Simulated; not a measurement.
# TaSeS (P3m1): further runs, part 2 of 2

Earlier steps stand in the parts before.

## 3. Relaxation of cell and atoms, PBEsol+D3(BJ)

Contents of input.yaml:

```yaml
crystal:
  lattice:
    - [3.4333277683, 0.0, 0.0]
    - [-1.7166638842, 2.9733490669, 0.0]
    - [0.0, 0.0, 6.39995]
  atoms:
    - { symbol: Ta, position: [0.0, 0.0, 0.010597] }
    - { symbol: Se, position: [0.6666666667, 0.3333333333, 0.743908] }
    - { symbol: S, position: [0.3333333333, 0.6666666667, 0.245495] }
hamiltonian:
  xc: pbesol
  pseudopotentials: { kind: paw }
  dispersion: d3bj
kpoints:
  mp_grid: { grid: [9, 9, 4] }
scf:
  occupations: { method: fermi_dirac, width: 0.05 }
output:
  forces: true
  stress: true
  eigenvalues: true
relax:
  f_tol: 0.01
  max_steps: 40
  cell: { stress_tol: 0.05 }
```

Potentials or basis: built-in PAW.

Command:

```
> dft run input.yaml --threads 2 --pin off --max-ram 5632MiB --backend cpu --events-out ev --progress --plain --runs-dir out
```

Standard output:

```text
Warning: RAYON_NUM_THREADS=2 ignored (pool sized by the plan → 2); use --threads N
Engine: dft, x86_64-unknown-linux-gnu
Pseudopotentials: kind: paw
Pseudopotential: Ta, paw, valence charge 13, recommended cutoff 420 eV (normal), Ta.paw
Pseudopotential: Se, paw, valence charge 16, recommended cutoff 420 eV (normal), Se.paw
Pseudopotential: S, paw, valence charge 6, recommended cutoff 420 eV (normal), S.paw
Functional definition: PBEsol
  exchange = pbesol_x
  correlation = pbesol_c
Crystal: 3 atoms, lattice volume = 65.334 Å³
Basis set: ecut = 420 eV, 1305 PW (Γ), exchange–correlation on 48×48×90 points (8 copies of the dense FFT grid, shifted against one another)
Bands: 22, of which v1, the nominal top of the filled ones, is band 18 counted from 1 (17 counted from 0)
Symmetry: 6 space group operations
Space group: P3m1 (ITA 156), of the structure as read, at distance tolerance 4.0e-5 Å
k-points: 43 of 324 (time reversal used)
Non-local potential: Ta, projectors of the file, l = 0: 3, l = 1: 2, l = 2: 2, l = 3: 1
Non-local potential: Se, projectors of the file, l = 0: 2, l = 1: 2, l = 2: 3, l = 3: 1
Non-local potential: S, projectors of the file, l = 0: 2, l = 1: 2, l = 2: 2
PAW form: soft (Blöchl's): semilocal exchange-correlation on the pseudo side does not see the compensation charge
PAW frozen core: Ta, regenerated for the run's functional, and the local potential with it (the file was generated under x = pbe(κ = 0.804, μ = 0.2195149727645171), c = pbe(β = 0.06672455060314922))
PAW frozen core: Se, regenerated for the run's functional, and the local potential with it (the file was generated under x = pbe(κ = 0.804, μ = 0.2195149727645171), c = pbe(β = 0.06672455060314922))
PAW frozen core: S, regenerated for the run's functional, and the local potential with it (the file was generated under x = pbe(κ = 0.804, μ = 0.2195149727645171), c = pbe(β = 0.06672455060314922))
PAW one-centre angular grid: Ta, 590 points (default); XC on 64 Gauss nodes
PAW one-centre angular grid: Se, 590 points (default); XC on 64 Gauss nodes
PAW one-centre angular grid: S, 110 points (default); XC on 64 Gauss nodes
Initial density: superposition of atomic densities (neutral atoms: chi_scale 0, normalization atom), corrected by the library's trained network
Initial wavefunctions: pseudopotential atomic-orbital guess
Functional: x = pbesol(κ = 0.804, μ = 0.12345679012345678), c = pbesol(β = 0.046)
SCF iter   1: F=—  HF=-16119.540680 eV  |F-HF|=—  |Δ(HF+E_count)|=         —  Δρ=4.15e-3  dr2=1.99e-2  ethr=1.77e-3  ⟨swp⟩=5.9  Hψ=4515  notcnv=0
preconditioner: auto → LDOS  [metal: Δε(μ)=0.029 eV  Ē_g=8.342 eV  σ=0.050 eV  W_gap=0.14  n_scr=22 (ndim 8)  ℏωp=18.9 eV  f_vac=0.045  D(μ)=2.03/eV (n_scr^D=22)  β→1.0]
SCF iter   2: F=—  HF=-16119.537987 eV  |F-HF|=—  |Δ(HF+E_count)|=   2.69e-3  Δρ=1.58e-3  dr2=1.30e-3  ethr=5.68e-5  ⟨swp⟩=2.5  Hψ=2007  notcnv=0
SCF iter   3: F=—  HF=-16119.537518 eV  |F-HF|=—  |Δ(HF+E_count)|=   4.69e-4  Δρ=5.78e-4  dr2=3.84e-4  ethr=3.71e-6  ⟨swp⟩=2.0  Hψ=1659  notcnv=0
SCF iter   4: F=—  HF=-16119.537378 eV  |F-HF|=—  |Δ(HF+E_count)|=   1.40e-4  Δρ=2.42e-4  dr2=7.27e-5  ethr=1.10e-6  ⟨swp⟩=2.0  Hψ=1641  notcnv=0
SCF iter   5: F=—  HF=-16119.537364 eV  |F-HF|=—  |Δ(HF+E_count)|=   1.35e-5  Δρ=5.17e-5  dr2=2.96e-6  ethr=2.08e-7  ⟨swp⟩=2.0  Hψ=1245  notcnv=0
SCF iter   6: F=—  HF=-16119.537364 eV  |F-HF|=—  |Δ(HF+E_count)|=   5.85e-7  Δρ=1.11e-5  dr2=1.09e-7  ethr=8.45e-9  ⟨swp⟩=2.3  Hψ=1451  notcnv=0
SCF iter   7: F=-16119.537364 eV  HF=-16119.537364 eV  |F-HF|=1.29e-9  |Δ(HF+E_count)|=   8.86e-9  Δρ=2.75e-6  dr2=5.11e-9  ethr=2.86e-10  ⟨swp⟩=4.8  Hψ=3165  notcnv=0
SCF 1 converged in 7 iterations: F = -16119.537364 eV  dr2 = 5.11e-9
[... 81 lines left out ...]
preconditioner: auto → Kerker (q_TF=auto, 2.528 Å⁻¹)  [metal: Δε(μ)=0.012 eV  Ē_g=8.878 eV  σ=0.050 eV  W_gap=0.06  n_scr=22 (ndim 8)  ℏωp=20.6 eV  f_vac=0.004  D(μ)=1.30/eV (n_scr^D=2)]
SCF iter   2: F=—  HF=-16119.748653 eV  |F-HF|=—  |Δ(HF+E_count)|=   2.62e-6  Δρ=6.14e-5  dr2=3.47e-7  ethr=2.15e-9  ⟨swp⟩=2.0  Hψ=1660  notcnv=0
SCF iter   3: F=—  HF=-16119.748653 eV  |F-HF|=—  |Δ(HF+E_count)|=   3.81e-7  Δρ=2.11e-5  dr2=4.38e-8  ethr=9.92e-10  ⟨swp⟩=2.0  Hψ=1635  notcnv=0
SCF iter   4: F=—  HF=-16119.748653 eV  |F-HF|=—  |Δ(HF+E_count)|=   4.01e-8  Δρ=2.29e-6  dr2=1.99e-9  ethr=1.25e-10  ⟨swp⟩=2.7  Hψ=1657  notcnv=0
SCF iter   5: F=—  HF=-16119.748653 eV  |F-HF|=—  |Δ(HF+E_count)|=  5.51e-10  Δρ=4.94e-7  dr2=2.67e-10  ethr=5.69e-12  ⟨swp⟩=2.5  Hψ=1661  notcnv=0
SCF iter   6: F=—  HF=-16119.748653 eV  |F-HF|=—  |Δ(HF+E_count)|=  5.09e-11  Δρ=1.39e-7  dr2=3.84e-11  ethr=1.00e-12  ⟨swp⟩=2.5  Hψ=1658  notcnv=0
SCF iter   7: F=-16119.748653 eV  HF=-16119.748653 eV  |F-HF|=1.82e-12  |Δ(HF+E_count)|=  1.09e-11  Δρ=3.80e-8  dr2=2.08e-12  ethr=1.00e-12  ⟨swp⟩=6.0  Hψ=3921  notcnv=0
SCF 8 converged in 7 iterations: F = -16119.748653 eV  dr2 = 2.08e-12
relax step   8: F+E_penalty+E_count = -16119.74865307 eV  Δ(F+E_penalty+E_count) = +1.050e-3 eV  max|allowed force component| = 3.281e-4 eV/Å  Δτ_max = 0.0000 Å  P = -0.015 GPa  Ω = 55.312 Å³  stress off target by 1.86e-2 GPa  SCF on the basis re-selected at this cell (its energy is not comparable with the rows above)  (7 SCF iters)
basis re-selected at this cell: Δ(F+E_penalty+E_count) = +1.050e-3 eV, ΔP = -0.013 GPa vs the last step (what re-selecting the basis moved, of the pressure what is left beyond the Pulay correction that the steps carried, after the strain that the cell walked since its last selection, with what the two solves' SCF thresholds leave and, on support functions, any second-order correction that the steps lacked; it is no measure of the basis error at this ecutwfc). The dense FFT grid was sized anew with the basis: this SCF ran on 24×24×40 points, the steps before it on 24×24×45, so part of this shift can come from that change (see relax.cell in the input reference). This SCF's stress stands 1.86e-2 GPa from its target on what of the cell is left free (relax.cell.stress_tol is 5.00e-2 GPa) and its largest allowed force component is 3.28e-4 eV/Å (relax.f_tol is 1.00e-2 eV/Å): within both
SCF converged after 7 iterations
Free energy (F): -16119.748653 eV
Harris-Foulkes:  -16119.748653 eV  (|F-HF|=1.82e-12)
Internal energy: -16119.737774 eV  (E = F + TS)
E sigma→0 (E₀):  -16119.743213 eV
Entropy (-TS):   -0.010879 eV (-3.626 meV/atom)
Fermi energy:    12.932796 eV
--- Per-component energies (eV) ---
  E_band       = -476.405688
  E_kinetic    = 595.101377
  E_local      = -3393.351407  (includes V_loc(G=0)·N_el)
  E_nonlocal   = -546.595293
  E_hartree    = 1581.593904
  E_xc         = -418.518675
  E_vxc        = -392.012569  (∫ρ·V_xc dr)
  E_paw        = -10724.756046  (= ΣΔE_a)
  E_vpaw       = 97.264827  (= ΣTr[D̂ρ^β])
  E_aug_tail   = -0.000441  (compensation charges beyond the density's cutoff)
  E_ewald      = -3213.156721
  E_disp       = -1.338516  (pairwise vdW)
  E_core_change = 1.284046  (= ΣΔE_core)
  E_smearing   = -0.010879  (= −TS)
  E_closure    = -0.000000  (closes the sum)
  Σ components = -16119.748653   (vs F -16119.748653, Δ=0.00e0)
--- Forces (eV/Å), atoms counted from 1 ---
  atom   1  Ta     0.00000000     0.00000000     0.00032885
  atom   2  Se     0.00000000     0.00000000    -0.00027084
  atom   3  S     -0.00000000     0.00000000    -0.00005585
  max |Σ_I F_I| component: 2.17e-6 eV/Å
--- Stress (GPa, compression-positive) ---
       -0.013829       0.000000       0.000000
        0.000000      -0.013829       0.000000
        0.000000       0.000000      -0.018615
  P = ⅓ Tr σ = -0.0154 GPa (-0.154 kbar)
--- Band table (eV; the first three rows and the last of 43) ---
  k-point 0: bands = ["-55.5821", "-34.9989", "-34.9989", "-34.9901", "-34.9901", "-34.9887", "-22.0967", "-22.0342", "-22.0342", "-2.4771", "-0.2713", "5.4378", "9.4277", "9.4277", "12.1274", "12.7343", "12.9705", "12.9705", "13.2410", "13.2410", "16.5918", "16.5918"]
  k-point 1: bands = ["-55.5821", "-34.9989", "-34.9989", "-34.9901", "-34.9901", "-34.9887", "-22.0969", "-22.0342", "-22.0342", "-2.2555", "-0.7057", "6.1873", "9.4650", "9.4650", "10.3993", "12.7865", "12.7865", "13.2001", "13.2001", "13.6786", "16.9940", "16.9940"]
  k-point 2: bands = ["-55.5821", "-34.9989", "-34.9989", "-34.9901", "-34.9901", "-34.9887", "-22.0970", "-22.0342", "-22.0342", "-1.8158", "-1.3307", "7.4588", "8.7599", "9.5044", "9.5044", "12.6136", "12.6136", "13.1677", "13.1677", "13.9873", "17.4188", "17.4188"]
  k-point 42: bands = ["-55.5657", "-34.9987", "-34.9985", "-34.9893", "-34.9891", "-34.9866", "-22.2560", "-22.2517", "-22.0227", "-0.0207", "0.0076", "7.3038", "7.3591", "7.6922", "8.6197", "9.5178", "9.5180", "13.8912", "13.9766", "14.6615", "18.2928", "18.6215"]
--- Relaxed structure (7 steps of the walk, 7 accepted, 1 SCFs on fresh bases) ---
  F+E_penalty+E_count = -16119.74865307 eV   max|allowed force component| = 3.281e-4 eV/Å   (the final SCF, on the basis selected at the relaxed cell)
  cell:  # Å, volume = 55.3125 Å³
    - [3.3236945460977854, 2.794582554213869e-11, 1.2477380782787643e-32]
    - [-1.6618472730730942, 2.8784039113264983, 3.0161910331032586e-34]
    - [2.325866288597404e-32, 1.407761174677376e-32, 5.78162891834784]
  atoms:
    - { symbol: Ta, position: [8.697169333265553e-34, 6.549278682631051e-34, 0.010752144112894107] }
    - { symbol: Se, position: [0.6666666666666666, 0.3333333333333333, 0.7157872843636329] }
    - { symbol: S, position: [0.3333333333333333, 0.6666666666666666, 0.2734605715234731] }
```

Run time: 58 s. Hardware: 2 threads of Intel Xeon at 2.50GHz (Skylake/Cascade Lake), shared host; peak memory 0.45 GiB.

Results:

| Item | Value |
| --- | --- |
| Free energy | -16119.7487 eV |
| Relaxed volume | 18.44 Å³/atom |
| Relaxed cell | a = 3.324 Å, b = 3.324 Å, c = 5.782 Å, α = 90.00°, β = 90.00°, γ = 120.00° |
| Space group after relaxing (to 0.05 Å) | P3m1 (No. 156) |
| Energy gained by relaxing | 70.4 meV/atom |
| Ionic steps | 8 |
| Pressure after relaxing | 0.0 GPa |
| Band gap on the k mesh | none (metal or under the smearing width) |

Step by step:
```
step  energy change (eV)  largest force (eV/Å)  volume (Å³)
   1              0.0000                0.4076        65.33
   2             -0.1408                0.7926        56.44
   3             -0.2083                0.0679        54.65
   4             -0.2111                0.0292        55.84
   5             -0.2123                0.0082        55.25
   6             -0.2123                0.0283        55.34
   7             -0.2123                0.0004        55.31
   8             -0.2113                0.0003        55.31
```

Final structure:
```yaml
crystal:
  lattice:
    - [3.32369, 0.00000, 0.00000]
    - [-1.66185, 2.87840, 0.00000]
    - [0.00000, 0.00000, 5.78163]
  atoms:
    - { symbol: Ta, position: [0.00000, 0.00000, 0.01075] }
    - { symbol: Se, position: [0.66667, 0.33333, 0.71579] }
    - { symbol: S, position: [0.33333, 0.66667, 0.27346] }
```

Caveat: the volume moved by over 15 %; the plane-wave basis is chosen anew once the cell has moved, so the energies of steps on either side of that aren't comparable; the PAW data sets come from PBE, with cores solved anew for the run's functional, which leaves a small shift of forces and pressure. Spin-orbit coupling is left out, which matters for the levels of Ta.

## 4. Relaxation of cell and atoms, PBEsol+D3(BJ)-ATM

input.yaml: that of step 3 with these lines changed.

```diff
@@ -12,3 +12,3 @@
   pseudopotentials: { kind: paw }
-  dispersion: d3bj
+  dispersion: d3bjatm
 kpoints:
```

Command:

```
> dft run input.yaml --threads 2 --pin off --max-ram 5632MiB --backend cpu --events-out ev --progress --plain --runs-dir out
```

Wall time 53 s (2 threads of Intel Xeon at 2.50GHz (Skylake/Cascade Lake), shared host); peak memory 0.45 GiB.

It converged, with:

* Free energy: -16119.6488 eV
* Relaxed volume: 18.61 Å³/atom
* Relaxed cell: a = 3.330 Å, b = 3.330 Å, c = 5.813 Å, α = 90.00°, β = 90.00°, γ = 120.00°
* Space group after relaxing (to 0.05 Å): P3m1 (No. 156)
* Energy gained by relaxing: 61.1 meV/atom
* Ionic steps: 7
* Pressure after relaxing: 0.0 GPa
* Band gap on the k mesh: none (metal or under the smearing width)

The path:
| step | energy change (eV) | largest force (eV/Å) | volume (Å³) |
| --- | --- | --- | --- |
| 1 | 0.0000 | 0.4075 | 65.33 |
| 2 | -0.1180 | 0.7564 | 56.44 |
| 3 | -0.1813 | 0.0749 | 55.15 |
| 4 | -0.1830 | 0.0152 | 56.42 |
| 5 | -0.1843 | 0.0044 | 55.80 |
| 6 | -0.1843 | 0.0020 | 55.83 |
| 7 | -0.1833 | 0.0020 | 55.83 |

Final structure:
```cif
data_structure
_symmetry_space_group_name_H-M 'P 1'
_symmetry_Int_Tables_number 1
_cell_length_a 3.3303
_cell_length_b 3.3303
_cell_length_c 5.8129
_cell_angle_alpha 90.000
_cell_angle_beta 90.000
_cell_angle_gamma 120.000
_cell_volume 55.83
loop_
_atom_site_label
_atom_site_type_symbol
_atom_site_fract_x
_atom_site_fract_y
_atom_site_fract_z
_atom_site_occupancy
Ta1 Ta 0.00000 0.00000 0.01075 1
Se1 Se 0.66667 0.33333 0.71746 1
S1 S 0.33333 0.66667 0.27179 1
```

Levels at points of the mesh, in eV from the Fermi level:
```csv
k point,band 14,band 15,band 16,band 17,band 18,band 19,band 20,band 21
"(0.00, 0.00, 0.00)",-3.50,-0.84,-0.19,0.02,0.02,0.30,0.30,3.68
"(0.00, 0.00, -0.50)",-3.43,-3.43,-0.31,-0.31,0.23,0.23,1.04,4.46
```

Caveat: the plane-wave basis is chosen anew once the cell has moved, so the energies of steps on either side of that aren't comparable; the PAW data sets come from PBE, with cores solved anew for the run's functional, which leaves a small shift of forces and pressure. Spin-orbit coupling is left out, which matters for the levels of Ta.

## 5. Summary

| level | gap on the mesh (eV) | pressure (GPa) | relaxed volume (Å³/atom) |
| --- | --- | --- | --- |
| PBEsol | none | 0.0 | 20.06 |
| PBEsol+D3(BJ) | none | 0.0 | 18.44 |
| PBEsol+D3(BJ)-ATM | none | 0.0 | 18.61 |

Alike in all rows: task relaxation of cell and atoms; potentials or basis built-in PAW; no spin polarisation; cell relaxed; k mesh 9 × 9 × 4; cutoff (eV) 420; smearing fermi-dirac 0.05 eV.

Caveats: the plane-wave basis is chosen anew once the cell has moved, so the energies of steps on either side of that aren't comparable; the PAW data sets come from PBE, with cores solved anew for the run's functional, which leaves a small shift of forces and pressure; this functional lacks dispersion, which binds the layers, so the pressure and a relaxed spacing across them are unreliable (some runs); the volume moved by over 15 % (some runs).

Absolute energies hang on the potentials; compare differences alone.
